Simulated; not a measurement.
## NbRu: the effect of functional

Crystal: NbRu.

```
Ru Nb
1.0
     3.05884    0.00000    0.00000
     0.00000    3.05884    0.00000
     0.00000    0.00000    3.44629
Ru Nb
1 1
Direct
  0.50000 0.50000 0.50000
  0.00000 0.00000 0.00000
```

The cell isn't the ideal one: volume scaled by 1.06.

Alike in all runs:

```yaml
Program: an electronic-structure code
Task: single point
Potentials_or_basis: all-electron LAPW, scalar-relativistic
Basis_error_allowed: 0.001 eV/atom
k_mesh: 9 × 9 × 8
Occupations: fermi-dirac, width 0.05 eV
Spin: no spin polarisation
```

One run gave: pressure -14.0 GPa. Which functional did it use?
A. r2SCAN
B. LDA
C. PBEsol

B.

| functional | cutoff | pressure (GPa) |
| --- | --- | --- |
| LDA | 245 eV (chosen from the basis error) | -14.0 |
| PBEsol | 246 eV (chosen from the basis error) | -9.5 |
| r2SCAN | 246 eV (chosen from the basis error) | -5.0 |

Time and hardware: 3 timed runs behind this (inputs of 2 atoms) took 25 to 33 s of wall time each, on one thread of Arm Neoverse V1. The hosts were shared, and the program was a development build.
